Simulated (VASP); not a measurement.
Here is a VASP 6.6.1 calculation.

The input INCAR:

```
PREC     = Accurate       # precision mode
ENCUT    = 520            # plane-wave cutoff, eV
EDIFF    = 1E-7           # SCF threshold, eV
ISMEAR   = 0              # smearing method
SIGMA    = 0.1            # smearing width, eV
LREAL    = False          # projectors in reciprocal space
LASPH    = True           # aspherical terms in the spheres
NELM     = 100            # most SCF steps
ALGO     = Normal         # electronic algorithm
ISIF     = 2              # what is computed and relaxed
LWAVE    = False          # write WAVECAR
LCHARG   = True           # write CHGCAR
GGA      = PS             # functional
LELF     = True           # ELF
LVHAR    = True         
NBANDS   = 24             # bands
```

File KPOINTS:

```
regular mesh
0
Gamma
  6 6 4
```

File POSCAR:

```
TaN
1.0
    3.0500010905      0.0000000000      0.0000000000
   -1.5250005453      2.6413784260      0.0000000000
    0.0000000000      0.0000000000      4.9400000000
Ta N
2 2
Direct
    0.3333333333      0.6666666667      0.0000000000
    0.6666666667      0.3333333333      0.5000000000
    0.3333333333      0.6666666667      0.3850000000
    0.6666666667      0.3333333333      0.8850000000
```

Potentials or basis: VASP PAW PBE potentials, release 64 (Ta_pv, N).

Launch:

```console
$ cat potpaw_PBE.64/Ta_pv/POTCAR potpaw_PBE.64/N/POTCAR > POTCAR
$ mpirun -np 1 vasp_std > vasp.out
```

Estimate the largest force.

2.292 eV/Å.

Predict the band gap on the k mesh.

none (metal or under the smearing width).

Estimate the pressure.

130.0 GPa.

Stress tensor (GPa, compression positive):
```
138.74   0.00   0.00
  0.00 138.74   0.00
  0.00   0.00 112.66
```

Caveat: the k mesh is coarse (spacing up to 0.40 Å⁻¹), so the values aren't converged; the pressure on the cell as given is tens of GPa; the PAW data sets were made with another functional, which shifts forces and pressure a little. The run has no spin-orbit coupling, so splittings on Ta are missing.

The PBEsol single point behind this (4 atoms in its input) took 12 s (wall time) on one MPI rank of Intel Xeon Platinum 8488C (Sapphire Rapids). The host was shared with other jobs.
